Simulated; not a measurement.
Crystal: AlAs.

```
As Al
1.0
     0.00000    2.64846    2.64846
     2.64846    0.00000    2.64846
     2.64846    2.64846    0.00000
As Al
1 1
Direct
  0.00000 0.00000 0.00000
  0.50000 0.50000 0.50000
```

Measurements of this composition are mostly on another form, of space group No. 216.

Base run:

- Program: an electronic-structure code
- Functional: BLYP
- Potentials or basis: built-in PAW
- Cutoff: 420 eV (not typed: the program's choice for these potentials)
- k mesh: 9 × 9 × 9
- Occupations: fermi-dirac, width 0.05 eV
- Spin: no spin polarisation

Its results: band gap on the k mesh none (metal or under the smearing width); pressure 4.4 GPa.

Task: The run is repeated on the same cell with these changes: functional from BLYP to revPBE. What comes out?

Result: Band gap on the k mesh none (metal or under the smearing width); pressure 1.3 GPa.

Caveats: the PAW data sets come from PBE, with cores solved anew for the run's functional, which leaves a small shift of forces and pressure.

Wall time of the runs with 2 atoms in the input: BLYP band structure, 1.6 s; revPBE band structure, 1.6 s. They ran on 2 threads of Arm Neoverse V2. The times give a sense of scale, and aren't a controlled comparison. The hosts were shared with other jobs. The program was a development build.
